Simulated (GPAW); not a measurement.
Ru:

```
CELL_PARAMETERS angstrom
2.70580 0.00000 0.00000
-1.35290 2.34329 0.00000
0.00000 0.00000 4.28190
ATOMIC_POSITIONS crystal
Ru 0.66667 0.33333 0.75000
Ru 0.33333 0.66667 0.25000
```

| Item | Value |
| --- | --- |
| Program | GPAW 26.7.0 |
| Task | relaxation of cell and atoms |
| Functional | M06-L |
| Dispersion | D3 |
| Potentials or basis | GPAW PAW data sets (gpaw-data 1.2.1) |
| Cutoff | 600 eV |
| Basis | pw |
| k mesh | 8 × 8 × 5 |
| Occupations | fermi-dirac, width 0.05 eV |
| Spin | no spin polarisation |

At the start: pressure -9.7 GPa; volume 13.57 Å³/atom.

**Question.** How do energy, volume and symmetry change on relaxing?

**Answer.** Over 5 steps the energy falls by 11.7 meV/atom and the volume is 13.15 Å³/atom (-3.1 %); space group P6_3/mmc (No. 194, to 0.05 Å).

Step by step:
```tsv
step	energy change (eV)	largest force (eV/Å)	pressure (GPa)	volume (Å³)
1	0.0000	0.0010	-9.67	27.15
2	-0.0193	0.0004	-4.55	26.68
3	-0.0233	0.0008	0.30	26.28
4	-0.0234	0.0001	0.01	26.30
5	-0.0235	0.0003	-0.05	26.30
```

Final structure:
```cif
data_structure
_symmetry_space_group_name_H-M 'P 1'
_symmetry_Int_Tables_number 1
_cell_length_a 2.6753
_cell_length_b 2.6753
_cell_length_c 4.2435
_cell_angle_alpha 90.000
_cell_angle_beta 90.000
_cell_angle_gamma 120.000
_cell_volume 26.30
loop_
_atom_site_label
_atom_site_type_symbol
_atom_site_fract_x
_atom_site_fract_y
_atom_site_fract_z
_atom_site_occupancy
Ru1 Ru 0.66667 0.33333 0.75000 1
Ru2 Ru 0.33333 0.66667 0.25000 1
```

Caveat: the real-space grid changes only in steps as the cell moves; the PAW data sets were made with another functional, which shifts forces and pressure a little; pairwise dispersion overbinds metals, which lowers pressure and volume.

The M06-L+D3 cell relaxation behind this (2 atoms in its input) took 8.2 min (wall time) on one thread of Arm Neoverse V1. The host was shared with other jobs.
